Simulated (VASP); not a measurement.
# Ba in VASP: relaxation of the atoms with PBE

Aim: the relaxation of the atoms of Ba with PBE.

Everything below comes from runs of VASP 6.6.1. Logs are shortened: lines on timing, memory, paths and dates and some standing lists are left out, and cuts for length are marked.

**1. Starting point**

The cell holds a slab with vacuum, 2 atoms: a = 3.910 Å, b = 4.141 Å, c = 20.700 Å, α = 90.00°, β = 90.00°, γ = 118.17°.

The slab is cut from a database's or a generator's crystal, which needn't be the stable form of the element.

**2. Relaxation of the atoms, PBE**

The input, INCAR:

```
SYSTEM = Ba
PREC = Accurate ; ENCUT = 600
EDIFF = 1E-6 ; ISMEAR = -1
SIGMA = 0.05 ; LREAL = .False.
LASPH = .True. ; NELM = 80
ALGO = Normal ; ISIF = 2
LWAVE = .False. ; LCHARG = .False.
LDIPOL = .True. ; IDIPOL = 3
DIPOL = 0.5 0.5 0.500 ; GGA = PE
IBRION = 2 ; NSW = 60
EDIFFG = -0.005
```

The input, KPOINTS:

```
regular mesh
0
Gamma
  8 8 1
  0 0 0
```

The input, POSCAR:

```
Ba
1.0
    3.9100000000      0.0000000000      0.0000000000
   -1.9550000000      3.6500000000      0.0000000000
    0.0000000000      0.0000000000     20.7000000000
Ba
2
Selective dynamics
Direct
    0.0000000000      0.0000000000      0.3623188406  F F F
    0.0000000000      0.0000000000      0.6376811594  T T T
```

Potentials or basis: VASP PAW PBE potentials, release 54 (Ba_sv).

Launch:

```sh
cat potpaw_PBE.54/Ba_sv/POTCAR > POTCAR
mpirun -np 1 vasp_std > vasp.out
```

OUTCAR:

```text
SYSTEM = Ba
   PREC = Accurate
   ENCUT = 600
   EDIFF = 1E-6
   ISMEAR = -1
   LREAL = .False.
   LASPH = .True.
   NELM = 80
   ISIF = 2
   GGA = PE
   IBRION = 2
   NSW = 60
   EDIFFG = -0.005

 ion  position               nearest neighbor table
   1  0.000  0.000  0.362-
   2  0.000  0.000  0.638-

  LATTYP: Found a base centered orthorhombic cell.
 ALAT       =     3.9100000000
 B/A-ratio  =     1.8670076726
 C/A-ratio  =     5.2941176471

  Lattice vectors:

 A1 = (   1.9550000000,  -3.6500000000,   0.0000000000)
 A2 = (   1.9550000000,   3.6500000000,   0.0000000000)
 A3 = (   0.0000000000,   0.0000000000,  20.7000000000)

Analysis of symmetry for initial positions (statically):
=====================================================================
 Subroutine PRICEL returns:
 Original cell was already a primitive cell.

 Routine SETGRP: Setting up the symmetry group for a
 base centered orthorhombic supercell.

 Subroutine GETGRP returns: Found  8 space group operations
 (whereof  8 operations were pure point group operations)
 out of a pool of  8 trial point group operations.

The static configuration has the point symmetry D_2h.

Analysis of symmetry for dynamics (positions and initial velocities):
=====================================================================
 Subroutine PRICEL returns:
 Original cell was already a primitive cell.

 Routine SETGRP: Setting up the symmetry group for a
 base centered orthorhombic supercell.

 Subroutine GETGRP returns: Found  8 space group operations
 (whereof  8 operations were pure point group operations)
 out of a pool of  8 trial point group operations.

The dynamic configuration has the point symmetry D_2h.

Analysis of constrained symmetry for selective dynamics:
=====================================================================
 Subroutine PRICEL returns:
 Original cell was already a primitive cell.

 Routine SETGRP: Setting up the symmetry group for a
 base centered orthorhombic supercell.

 Subroutine GETGRP returns: Found  4 space group operations
 (whereof  4 operations were pure point group operations)
 out of a pool of  8 trial point group operations.

The constrained configuration has the point symmetry C_2v.

 Subroutine INISYM returns: Found  4 space group operations
 (whereof  4 operations are pure point group operations),
 and found     1 'primitive' translations

----------------------------------------------------------------------------------------

                                     Primitive cell

  volume of cell :     295.4201

  direct lattice vectors                    reciprocal lattice vectors
     3.910000000  0.000000000  0.000000000     0.255754476  0.136986301  0.000000000
    -1.955000000  3.650000000  0.000000000     0.000000000  0.273972603  0.000000000
     0.000000000  0.000000000 20.700000000     0.000000000  0.000000000  0.048309179

  length of vectors
     3.910000000  4.140594764 20.700000000     0.290130313  0.273972603  0.048309179

  position of ions in fractional coordinates (direct lattice)
     0.000000000  0.000000000  0.362318841
     0.000000000  0.000000000  0.637681159

  ion indices of the primitive-cell ions
   primitive index   ion index
                 1           1
                 2           2

----------------------------------------------------------------------------------------

 KPOINTS: regular mesh

[... 63 lines left out ...]
   EDIFF  = 0.1E-05   stopping-criterion for ELM
   LREAL  =      F    real-space projection
   EDIFFG = -.5E-02   stopping-criterion for IOM
   NSW    =     60    number of steps for IOM
   IBRION =      2    ionic relax: 0-MD 1-quasi-New 2-CG
   NFREE  =      1    steps in history (QN), initial steepest desc. (CG)
   ISIF   =      2    stress and relaxation
   ISYM   =      2    0-nonsym 1-usesym 2-fastsym
   POTIM  = 0.5000    time-step for ionic-motion
   TEBEG  =    0.0;   TEEND  =   0.0 temperature during run
   PSTRESS=    0.0 pullay stress
   NELECT =      20.0000    total number of electrons
   NUPDOWN=      -1.0000    fix difference up-down
   EMIN   =  10.00;   EMAX   =-10.00  energy-range for DOS
   EFERMI =   0.00;   METHOD = LEGACY
   ISMEAR =    -1;   SIGMA  =   0.05  broadening in eV -4-tet -1-fermi 0-gaus
   EFERMI_NEDOS =   21; number of points for ismear=-14 and -15
   IALGO  =     38    algorithm
   IMIX   =      4    mixing-type and parameters
     AMIX     =   0.40;   BMIX     =  1.00
     AMIX_MAG =   1.60;   BMIX_MAG =  1.00
  volume/ion in A,a.u.               =     147.71       996.80
  Fermi-wavevector in a.u.,A,eV,Ry     =   0.667224  1.260870  6.057144  0.445188
  Thomas-Fermi vector in A             =   1.741765
   LORBIT       =      0    0 simple, 1 ext, 2 COOP (PROOUT), +10 PAW based schemes
   GGA     = PE    functional components
   LHFCALC =     F    Hartree Fock is set to
   AEXX    =    0.0000 exact exchange contribution
   IVDW    =     0    specifies the selected vdW correction
   LEPSILON=     F    determine dielectric tensor
   LRPA    =     F    only Hartree local field effects (RPA)
 conjugate gradient relaxation of ions
 non-spin polarized calculation
  energy-cutoff  :      600.00
  volume of cell :      295.42
 maximum number of plane-waves:      9882
   NGX = 15   NGY = 17   NGZ = 83

--------------------------------------- Ionic step        1  -------------------------------------------

 number of electron      20.0000000 magnetization

 Free energy of the ion-electron system (eV)
  ---------------------------------------------------
  ext. energy  EPLUGINS =         0.00000000
  ---------------------------------------------------
  free energy    TOTEN  =        -2.43062251 eV

  energy without entropy =       -2.38012699  energy(sigma->0) =       -2.40537475

------------------------ aborting loop because EDIFF is reached ----------------------------------------

  FORCE on cell =-STRESS in cart. coord.  units (eV):
  Direction    XX          YY          ZZ          XY          YZ          ZX
  --------------------------------------------------------------------------------------
  -------------------------------------------------------------------------------------
  Total        2.8774983      1.1341263     -1.1001339      0.0000000      0.0000000      0.0000000
  in kB       15.6057873      6.1508063     -5.9664519      0.0000000      0.0000000      0.0000000
  external PRESSURE =       5.2633806 kB  Pullay stress =       0.0000000 kB
[... 89 lines left out ...]
  FREE ENERGIE OF THE ION-ELECTRON SYSTEM (eV)
  ---------------------------------------------------
  free  energy   TOTEN  =        -2.4377983862 eV

  energy  without entropy=       -2.3872385893  energy(sigma->0) =       -2.41251849

[... ionic steps 4 to 9 ...]

--------------------------------------- Ionic step       10  -------------------------------------------

 number of electron      20.0000000 magnetization

------------------------ aborting loop because EDIFF is reached ----------------------------------------
[... 33 lines left out ...]
 number of electron      20.0000000 magnetization

------------------------ aborting loop because EDIFF is reached ----------------------------------------

 vacuum level on the upper side and lower side of the slab       (xc-potential included)        -0.008        -0.204

  FORCE on cell =-STRESS in cart. coord.  units (eV):
  Direction    XX          YY          ZZ          XY          YZ          ZX
  --------------------------------------------------------------------------------------
  -------------------------------------------------------------------------------------
  Total        1.6897171      0.3954047      0.0361019      0.0000000      0.0000000      0.0000000
  in kB        9.1639902      2.1444328      0.1957948      0.0000000      0.0000000      0.0000000
  external PRESSURE =       3.8347393 kB  Pullay stress =       0.0000000 kB
[... 17 lines left out ...]
  FREE ENERGIE OF THE ION-ELECTRON SYSTEM (eV)
  ---------------------------------------------------
  free  energy   TOTEN  =        -2.7915208650 eV

  energy  without entropy=       -2.7506237554  energy(sigma->0) =       -2.77107231

 dipolmoment           0.000000      0.000000     -0.000078 electrons x Angstroem

--------------------------------------- Ionic step       12  -------------------------------------------

 number of electron      20.0000000 magnetization

 dipolmoment           0.000000      0.000000      0.000941 electrons x Angstroem

 Free energy of the ion-electron system (eV)
  ---------------------------------------------------
  ext. energy  EPLUGINS =         0.00000000
  ---------------------------------------------------
  free energy    TOTEN  =        -2.79160564 eV

  energy without entropy =       -2.74985101  energy(sigma->0) =       -2.77072833

 E-fermi :  -0.7946     XC(G=0):  -3.6587

 val. band max:       -0.8115200434   @ k =   0.2500   0.1250   0.0000
 cond. band min:      -0.7788954408   @ k =   0.2500   0.1250   0.0000
 fundamental gap:      0.0326246026
 Fermi energy:        -0.7946159090

 k-point     1 :       0.0000    0.0000    0.0000
  band No.  band energies     occupation
      1     -29.7442      2.00000
      2     -29.7030      2.00000
      3     -15.2501      2.00000
      4     -14.8018      2.00000
      5     -14.5427      2.00000
      6     -14.4997      2.00000
      7     -14.4447      2.00000
      8     -14.4037      2.00000
      9      -3.1245      2.00000
     10      -2.3081      2.00000
     11      -0.4930      0.00479
     12      -0.1403      0.00000
     13      -0.0372      0.00000
     14       0.7336      0.00000
[... 328 lines left out ...]
      3     -15.2690      2.00000
      4     -15.2009      2.00000
      5     -15.1270      2.00000
      6     -14.7057      2.00000
      7     -14.5797      2.00000
      8     -14.5349      2.00000
      9      -1.5353      2.00000
     10      -1.3381      1.99996
     11      -1.0380      1.98473
     12      -0.0666      0.00000
     13       0.3783      0.00000
     14       0.8685      0.00000

------------------------ aborting loop because EDIFF is reached ----------------------------------------

 vacuum level on the upper side and lower side of the slab       (xc-potential included)         0.468        -0.382

  FORCE on cell =-STRESS in cart. coord.  units (eV):
  Direction    XX          YY          ZZ          XY          YZ          ZX
  --------------------------------------------------------------------------------------
  -------------------------------------------------------------------------------------
  Total        1.7134168      0.4187736     -0.0076122      0.0000000      0.0000000      0.0000000
  in kB        9.2925228      2.2711715     -0.0412840      0.0000000      0.0000000      0.0000000
  external PRESSURE =       3.8408035 kB  Pullay stress =       0.0000000 kB
[... 17 lines left out ...]
  FREE ENERGIE OF THE ION-ELECTRON SYSTEM (eV)
  ---------------------------------------------------
  free  energy   TOTEN  =        -2.7916056395 eV

  energy  without entropy=       -2.7498510138  energy(sigma->0) =       -2.77072833

 reached required accuracy - stopping structural energy minimisation

 vacuum level on the upper side and lower side of the slab         1.844         1.647
```

It took 17 min on 1 thread of Intel Xeon Platinum 8488C (Sapphire Rapids), shared host; peak memory 0.52 GiB.

What came out:

```
Free energy               : -2.7916 eV
Energy gained by relaxing : 180.5 meV/atom
Ionic steps               : 12
Band gap on the k mesh    : none (metal or under the smearing width)
```

The path:
```csv
step,energy change (eV),largest force (eV/Å),pressure (GPa)
1,0.0000,0.1924,0.53
2,-0.0018,0.1930,0.53
3,-0.0072,0.1957,0.52
4,-0.0181,0.1985,0.52
5,-0.0407,0.2060,0.50
6,-0.0883,0.2215,0.47
7,-0.1937,0.2478,0.41
8,-0.3581,0.0527,0.39
9,-0.3550,0.0944,0.39
10,-0.3609,0.0109,0.38
11,-0.3609,0.0102,0.38
12,-0.3610,0.0014,0.38
```

Final structure:
```
CELL_PARAMETERS angstrom
3.91000 0.00000 0.00000
-1.95500 3.65000 0.00000
0.00000 0.00000 20.70000
ATOMIC_POSITIONS crystal
Ba 0.00000 0.00000 0.36232
Ba 0.00000 0.00000 0.54750
```

Spin-orbit coupling is left out, which matters for the levels of Ba.
